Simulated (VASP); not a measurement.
# HgS: relaxation of cell and atoms with rev-vdW-DF2

The system is HgS.

```
CELL_PARAMETERS angstrom
0.00000 2.92585 2.92585
2.92585 0.00000 2.92585
2.92585 2.92585 0.00000
ATOMIC_POSITIONS crystal
Hg 0.00000 0.00000 0.00000
S 0.75000 0.75000 0.75000
```

Measurements of this composition are mostly on another form, of space group No. 152.

- Program: VASP 6.6.1
- Task: relaxation of cell and atoms
- Functional: rev-vdW-DF2
- Potentials or basis: VASP PAW PBE potentials, release 64 (Hg, S)
- Cutoff: 600 eV
- k mesh: 8 × 8 × 8
- Occupations: fermi-dirac, width 0.05 eV
- Spin: no spin polarisation
- Further INCAR settings: ALGO = Fast; EDIFF = 1e-06; IBRION = 2; EDIFFG = -0.01; NSW = 40; ISIF = 3

```yaml
Relaxed_volume: 26.41 Å³/atom
Relaxed_cell: a = 4.211 Å, b = 4.211 Å, c = 4.211 Å, α = 60.00°, β = 60.00°, γ = 60.00°
Space_group_after_relaxing_to_0.05_Å: F-43m (No. 216)
Energy_gained_by_relaxing: 13.5 meV/atom
Ionic_steps: 3
Pressure_after_relaxing: 0.0 GPa
Band_gap_on_the_k_mesh: none (metal or under the smearing width)
```

The path:
```
step  energy change (eV)  largest force (eV/Å)  pressure (GPa)  volume (Å³)
   1              0.0000                0.0000            3.38        50.09
   2             -0.0226                0.0000           -1.18        54.02
   3             -0.0269                0.0000           -0.02        52.81
```

Final structure:
```cif
data_structure
_symmetry_space_group_name_H-M 'P 1'
_symmetry_Int_Tables_number 1
_cell_length_a 4.2113
_cell_length_b 4.2113
_cell_length_c 4.2113
_cell_angle_alpha 60.000
_cell_angle_beta 60.000
_cell_angle_gamma 60.000
_cell_volume 52.81
loop_
_atom_site_label
_atom_site_type_symbol
_atom_site_fract_x
_atom_site_fract_y
_atom_site_fract_z
_atom_site_occupancy
Hg1 Hg 0.00000 0.00000 0.00000 1
S1 S 0.75000 0.75000 0.75000 1
```

Levels at points of the mesh, in eV from the Fermi level:
| k point | band 6 | band 7 | band 8 | band 9 | band 10 | band 11 | band 12 | band 13 |
| --- | --- | --- | --- | --- | --- | --- | --- | --- |
| (0.00, 0.00, 0.00) | -6.04 | -0.70 | -0.06 | -0.06 | -0.06 | 5.99 | 5.99 | 5.99 |
| (0.50, 0.00, 0.00) | -5.69 | -5.25 | -0.94 | -0.94 | 1.42 | 6.60 | 6.67 | 6.67 |
| (0.50, 0.50, 0.00) | -5.67 | -4.71 | -2.19 | -2.19 | 3.02 | 3.33 | 8.21 | 9.85 |

It took 3.4 min on 1 thread of Intel(R) Xeon(R) 6975P-C (Granite Rapids), on a shared host, peak memory 0.47 GiB.

Caveat: the PAW data sets were made with another functional, which shifts forces and pressure a little. The run has no spin-orbit coupling, so splittings on Hg are missing.
